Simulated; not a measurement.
## TaW: the effect of functional

Crystal: TaW.

```
W Ta
1.0
     1.61413   -2.30703    0.00000
     1.61413    2.30703    0.00000
     0.00000    0.00000    4.52140
W Ta
1 1
Direct
  0.50000 0.50000 0.50000
  0.00000 0.00000 0.00000
```

The cell comes from a database or a generator and needn't be the stable form of this composition.

Alike in all runs:

| Quantity | Value |
| --- | --- |
| Program | unnamed code |
| Task | band structure |
| Potentials or basis | all-electron LAPW, scalar-relativistic |
| Cutoff | 279 eV (chosen from the basis error) |
| Basis error allowed | 0.001 eV/atom |
| k mesh | 10 × 10 × 6 |
| Occupations | fermi-dirac, width 0.05 eV |
| Spin | no spin polarisation |

```tsv
functional	pressure (GPa)
PBEsol	?
LDA	-10.4
r2SCAN	-0.9
```

Task: What does the run with functional PBEsol give?

Result: Pressure -5.0 GPa.

Wall times with 2 atoms in the input: LDA band structure, 81 s; PBEsol band structure, 82 s; r2SCAN band structure, 87 s. They ran on one thread of Arm Neoverse V2. This isn't a like-for-like benchmark. The hosts were shared, so the times are rough. The program was a development build.
